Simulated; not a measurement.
# Pd: the effect of functional

Crystal: Pd.

```xyz
1
Lattice="-1.5402 1.5402 1.5402 1.5402 -1.5402 1.5402 1.5402 1.5402 -1.5402" Properties=species:S:1:pos:R:3 pbc="T T T"
Pd    0.0000    0.0000    0.0000
```

This isn't the form of Pd at room conditions, which is fcc.

The cell isn't the ideal one: volume scaled by 0.94.

Alike in all runs:

```yaml
Program: an electronic-structure code
Task: single point
Potentials_or_basis: all-electron LAPW, scalar-relativistic
Basis_error_allowed: 0.001 eV/atom
k_mesh: 12 × 12 × 12
Occupations: fermi-dirac, width 0.05 eV
Spin: no spin polarisation
```

```csv
functional,cutoff,pressure (GPa)
LDA,285 eV (chosen from the basis error),-5.2
PBEsol,286 eV (chosen from the basis error),?
r2SCAN,286 eV (chosen from the basis error),5.5
```

Question: What does the run with functional PBEsol give?

Answer: Pressure 0.6 GPa.

Wall times: LDA single point, 7.1 s; PBEsol single point, 7.7 s; r2SCAN single point, 9.1 s. They ran on one thread of AMD EPYC 7R43 (Zen 3). The times give a sense of scale, and aren't a controlled comparison. The hosts were shared with other jobs. The program was a development build.
